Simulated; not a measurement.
## Band topology of Li3Sb with spin–orbit coupling, calculated with an electronic-structure code

Space group Fm-3m (No. 225), 4 atoms in the cell of the first input below: a = 4.638 Å, b = 4.638 Å, c = 4.638 Å, α = 60.00°, β = 60.00°, γ = 60.00°.

The structure is a measured one, not always of the ambient phase, taken without relaxation (pressure -1.0 GPa with this functional, without spin–orbit coupling). Functional: PBEsol.

Input:

```yaml
crystal:
  lattice:
    - [0.0, 3.2794994775, 3.2794994775]
    - [3.2794994775, 0.0, 3.2794994775]
    - [3.2794994775, 3.2794994775, 0.0]
  atoms:
    - { symbol: Li, position: [0.5, 0.5, 0.5] }
    - { symbol: Li, position: [0.25, 0.25, 0.25] }
    - { symbol: Li, position: [0.75, 0.75, 0.75] }
    - { symbol: Sb, position: [0.0, 0.0, 0.0] }
basis:
  ecutwfc: 420
  ecutrho_ratio: 4
kpoints:
  mp_grid: { grid: [6, 6, 6] }
hamiltonian:
  xc: pbesol
scf:
  occupations: { method: gaussian, width: 0.05 }
output:
  forces: true
  stress: true
  eigenvalues: true
  populations: true
  topological_invariants: true
magnetization:
  noncollinear: true
  spin_orbit: true
```

```bash
dft run input.yaml --threads 8 --pin off --max-ram 15360MiB --backend cpu --events-out ev --progress --plain --runs-dir out
```

Time: 80 s on 8 threads of Intel(R) Xeon(R) Processor @ 2.50GHz (Skylake/Cascade Lake), with other jobs on the host, peak memory 1.1 GiB.

Without spin–orbit coupling the gap on a 10×10×10 mesh is 0.71 eV. With it, in a separate run (self-consistent on 8×8×8, bands on 12×12×12), a gap of 0.51 eV parts the filled from the empty bands (a gap on a mesh is an upper bound, as the edges may lie between its points, so gaps on unlike meshes don't measure the coupling's effect alone). The indices are those of the lowest 24 bands, and their direct separation from the next band is open.

Odd-parity bands among them at the eight time-reversal-invariant momenta (inversion centre at 0.000 0.000 0.000):

| k | odd bands |
| --- | --- |
| 0.0 0.0 0.0 | 8 |
| 0.0 0.0 0.5 | 10 |
| 0.0 0.5 0.0 | 10 |
| 0.0 0.5 0.5 | 8 |
| 0.5 0.0 0.0 | 10 |
| 0.5 0.0 0.5 | 8 |
| 0.5 0.5 0.0 | 8 |
| 0.5 0.5 0.5 | 10 |

Question: What are the Z2 indices by the rule of Fu and Kane?

Answer: Each Kramers pair counts once, so δ = (−1)^(odd bands / 2): +, −, −, +, −, +, +, −. The product of all eight gives ν0, the products over the planes k_i = 1/2 the weak indices: (0;000). The Wilson-loop planes give (0;000).

Question: The cell is scaled in volume by 0.96 and 1.05 with the atoms carried along. Do the indices change?

Answer: No.

| volume ratio | pressure with spin–orbit coupling (GPa) | smallest direct separation sampled (eV) | at k | separation | Z2 |
| --- | --- | --- | --- | --- | --- |
| 0.96 | 0.3 | 2.287 | 0.00 0.00 0.00 | open | (0;000) |
| 1.00 | -1.0 | 2.034 | 0.00 0.00 0.00 | open | (0;000) |
| 1.05 | -2.4 | 1.749 | 0.00 0.00 0.00 | open | (0;000) |

Caveats: Kohn–Sham gaps are too small; Z2 indices don't see topology that rests on crystal symmetry, and an even number of inversions cancels.

Li3Sb comes out as a topologically trivial semiconductor with an indirect gap: the filled and empty bands are parted by 0.51 eV, while the smallest direct separation sampled is 2.034 eV, at the zone centre. The negative parity products at the four L points are no sign of band inversion. They can be traced to the Li core s state on the octahedral site, which gains a minus sign at L because inversion about Sb carries that atom into a neighbouring cell. The Sb p states are odd at all eight momenta and supply the filled valence bands expected of a closed-shell antimonide.

The direct separation falls steadily on expansion, from 2.287 to 1.749 eV, probably because weaker overlap lowers the antibonding, s-like conduction state at the zone centre relative to the Sb p valence top. It stays far from closing, so the trivial indices are robust over the volumes sampled. Whether the smaller indirect gap also survives at the strained volumes isn't shown.
